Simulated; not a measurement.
**Calculated electric field gradients for H2W2O7**

The cell is a computed structure from the Materials Project (it need not be an observed phase), taken as it stands.

Space group Fdd2 (No. 43); a = 10.4209, b = 10.4284, c = 10.4263 Å.

```
site  Wyckoff  site symmetry       x       y       z
   H      16b              1  0.4431  0.5473  0.8263
   W      16b              1  0.3751  0.3754  0.4989
  O9      16b              1  0.5671  0.7500  0.6252
 O11       8a            ..2  0.7500  0.7500  0.8085
 O12       8a            ..2  0.2500  0.2500  0.4434
 O13      16b              1  0.2501  0.4325  0.6254
 O21       8a            ..2  0.5000  0.5000  0.8833
```

One atom of each set is listed; the run and its k-mesh use a cell of 22 atoms with edges of 7.37, 7.37, 7.37 Å.

Computed with an electronic-structure code: DFT, r2SCAN, plane waves and PAW, scalar-relativistic, 500 eV cutoff, Γ-centred 4×4×4 k-points, Fermi–Dirac smearing 0.02 eV.

C_Q = eQV_zz/h, which is 24.18 MHz for Q = 1 b and V_zz = 10²¹ V/m²; η = (V_xx − V_yy)/V_zz.

2H: I = 1, Q = 2.858 mb; 17O: I = 5/2, Q = -25.58 mb. Quadrupole moments are those of Pyykkö's year-2017 table.

```tsv
site	atoms	first shell	V_zz (10²¹ V/m²)	η	C_Q (MHz)
H	4	1 O at 0.97 Å	4.12	0.13	0.284
W	4	6 O at 1.93–1.95 Å	-14.44	0.03	–
O9	4	2 W at 1.93–1.95 Å, angle 144°	3.09	0.19	-1.91
O11	2	2 W at 1.94 Å, angle 143°	3.17	0.21	-1.96
O12	2	2 W at 1.94 Å, angle 145°	2.95	0.20	-1.83
O13	4	2 W at 1.93–1.95 Å, angle 144°	3.04	0.22	-1.88
O21	2	2 H at 0.97 Å, angle 105°	-16.96	0.76	10.5
```

At O9, O11, O12 and O13 V_zz runs parallel to the line that joins its two neighbours (within 3°) in each case. At H V_zz points along its bond to O (within 2°).

W has no stable isotope with a ground-state quadrupole moment in the table, so no C_Q is given.

At this cell the r2SCAN pressure is -10 GPa, so with r2SCAN the cell would shrink if it were relaxed. The entry's cell may itself be off. The largest force is 0.7 eV/Å, so the atoms aren't at the calculated equilibrium and relaxing them would move these values. Without spin–orbit coupling the gradients at and beside W can be off by some per cent, at some sites by more. The lattice is static: at room temperature water may turn and average the couplings of its hydrogen.

Hardware: 1 thread of Arm Neoverse V2 (aarch64; 8 cores open to the job, memory cap 2.5 GiB, no GPU), a shared host with a load of 0.7 a core. Wall time 2.3 min, CPU time 2.3 min, peak memory 1.2 GiB.
